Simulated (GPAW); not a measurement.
HfRu:

```
Hf Ru
1.0
     3.23300    0.00000    0.00000
     0.00000    3.23300    0.00000
     0.00000    0.00000    3.23300
Hf Ru
1 1
Direct
  0.00000 0.00000 0.00000
  0.50000 0.50000 0.50000
```

Base run:

* Program: GPAW 26.7.0
* Functional: PBE
* Potentials or basis: GPAW PAW data sets (gpaw-data 1.2.1)
* Cutoff: 600 eV
* Basis: pw
* k mesh: 8 × 8 × 8
* Occupations: gaussian, width 0.1 eV
* Spin: no spin polarisation

Its results: pressure 2.8 GPa.

The run is repeated on the same cell with these changes: functional from PBE to r2SCAN; occupations from gaussian, width 0.1 eV to methfessel-paxton, width 0.2 eV. What comes out?

Pressure 0.2 GPa.

Caveats: this smearing can pin the Fermi level at a band edge (some runs); the PAW data sets were made with another functional, which shifts forces and pressure a little (some runs).

Wall times with 2 atoms in the input: PBE single point, 12 s; r2SCAN band structure, 57 s. They ran on one thread of Intel Xeon Platinum 8375C (Ice Lake). Each time covers all that its run computed. The hosts were shared, so the times are rough.
